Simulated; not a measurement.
## 181Ta nuclear quadrupole resonance in Ta₂O₅

Cell: a Materials Project structure (computed, not necessarily an observed phase).

Space group Cm (No. 8); a = 12.6606, b = 6.9987, c = 7.1618 Å, β = 121.89°.

| site | Wyckoff | site symmetry | x | y | z |
| --- | --- | --- | --- | --- | --- |
| Ta1 | 4b | 1 | 0.5142 | 0.7361 | 0.9848 |
| Ta2 | 2a | m | 0.7882 | 0.0000 | 0.0252 |
| Ta4 | 2a | m | 0.7406 | 0.0000 | 0.4723 |
| Ta5 | 2a | m | 0.3082 | 0.0000 | 0.5718 |
| Ta6 | 2a | m | 0.2440 | 0.0000 | 0.9785 |
| O7 | 2a | m | 0.9620 | 0.0000 | 0.0796 |
| O8 | 2a | m | 0.8324 | 0.0000 | 0.3215 |
| O9 | 4b | 1 | 0.3627 | 0.7309 | 0.6499 |
| O10 | 4b | 1 | 0.6634 | 0.7917 | 0.9648 |
| O11 | 4b | 1 | 0.3644 | 0.7993 | 0.0305 |
| O12 | 2a | m | 0.7143 | 0.0000 | 0.7063 |
| O13 | 4b | 1 | 0.6236 | 0.8049 | 0.2885 |
| O14 | 2a | m | 0.4722 | 0.0000 | 0.8634 |
| O15 | 2a | m | 0.2792 | 0.0000 | 0.2851 |
| O20 | 2a | m | 0.1931 | 0.0000 | 0.6584 |
| O21 | 2a | m | 0.0594 | 0.0000 | 0.8802 |

One atom of each set is listed; the run and its k-mesh use a cell of 21 atoms with edges of 7.23, 7.23, 7.16 Å.

Method: Kohn–Sham DFT, LDA, plane waves and PAW (field gradients read without the response of the frozen cores, which leaves them typically 4 to 6 % off), scalar-relativistic, 420 eV cutoff, Γ-centred 4×4×4 k-points, Fermi–Dirac smearing 0.02 eV.

181Ta: I = 7/2, Q = 3170 mb (year-2017 value). Static lattice, zero field.

(1) Predict the zero-field 181Ta lines of each site.

Answers

(1) For I = 7/2 and η = 0 the lines are |C_Q|/14 times 1, 2 and 3; η shifts the lowest up most. At large η the states mix, and weaker lines appear at sums of the main ones; lines under 5 % of the strongest are left out.

| site | atoms | V_zz (10²¹ V/m²) | C_Q (MHz) | η | line frequencies (MHz) |
| --- | --- | --- | --- | --- | --- |
| Ta1 | 2 | 13.15 | 1008 | 0.80 | 131.4, 164.1, 201.1, 295.5 |
| Ta2 | 1 | -42.0 | -3217 | 0.74 | 417.8, 494.0, 649.2, 911.8 |
| Ta4 | 1 | -34.4 | -2635 | 0.26 | 228.8, 364.8, 561.0 |
| Ta5 | 1 | 37.9 | 2902 | 0.73 | 376.8, 441.8, 586.5, 818.6 |
| Ta6 | 1 | -16.92 | -1297 | 0.64 | 168.6, 179.3, 266.0, 347.9 |

At this cell the LDA pressure is -7 GPa, so with LDA the cell would shrink if it were relaxed. The largest force is 0.4 eV/Å, so the atoms aren't at the calculated equilibrium and relaxing them would move these values. Without spin–orbit coupling the gradients at and beside Ta can be off by some per cent, at some sites by more.

Timing: the run behind this (21 atoms in its input) took 80 s of wall time on one thread of Intel Xeon Platinum 8259CL (Skylake/Cascade Lake), with a peak memory of 0.8 GiB. Command: `dft run input.yaml --threads 1 --pin off --max-ram 3072MiB --backend cpu --events-out ev --progress --plain --runs-dir out`. The host was shared, and the program was a development build.
